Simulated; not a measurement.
The system is SrC2.

```xyz
3
Lattice="-2.0572 2.0572 3.3830 2.0572 -2.0572 3.3830 2.0572 2.0572 -3.3830" Properties=species:S:1:pos:R:3 pbc="T T T"
Sr    0.0000    0.0000    0.0000
C     0.0000    0.0000    3.9784
C     0.0000    0.0000    2.7876
```

| Quantity | Value |
| --- | --- |
| Program | unnamed code |
| Task | single point |
| Functional | PBEsol |
| Potentials or basis | built-in PAW |
| Cutoff | 420 eV (not typed: the program's choice for these potentials) |
| k mesh | 9 × 9 × 9 |
| Occupations | fermi-dirac, width 0.05 eV |
| Spin | no spin polarisation |

On this cell: pressure 5.0 GPa; largest force 6.619 eV/Å; band gap on the k mesh 1.85 eV, indirect (least direct gap 2.62 eV).

The same run follows on a disturbed copy (atoms moved at random, drawn with an rms of 0.05 Å):

```
Sr C
1.0
    -2.05715    2.05715    3.38300
     2.05715   -2.05715    3.38300
     2.05715    2.05715   -3.38300
Sr C
1 2
Cartesian
  -0.0215 0.0150 -0.0216
  0.0226 0.0450 3.9860
  0.0310 0.0454 2.8114
```

Q: What changes?

A: The energy moves by +42.6 meV/atom; pressure 6.9 GPa; largest force 8.598 eV/Å; band gap on the k mesh 1.91 eV, indirect (least direct gap 2.66 eV).

Forces in eV/Å, atoms in the order of the input:
```
Sr   0.101  0.063  0.120
C   -0.100 -0.034  8.478
C   -0.001 -0.030 -8.598
```

Stress tensor (GPa, compression positive):
```
-2.23  0.07 -0.29
 0.07 -2.22 -0.03
-0.29 -0.03 25.17
```

Caveats: odd divisions of the mesh miss points on the zone boundary, where band edges often lie, so the gap on the mesh can be too wide; the PAW data sets come from PBE, with cores solved anew for the run's functional, which leaves a small shift of forces and pressure; forces of over 1 eV/Å show positions far from the minimum, so gaps and moduli don't describe the material at rest (some runs).

A k mesh can miss the band edges.

Timing: of two timed runs behind this (PBEsol single point; inputs of 3 atoms), the shorter needed 2.1 s of wall time and the longer 21 s, on one thread of Intel Xeon at 2.3 GHz. Launch command: `dft run input.yaml --threads 1 --pin off --max-ram 3584MiB --backend cpu --events-out ev --progress --plain --runs-dir out`. The hosts were shared, and the program was a development build.
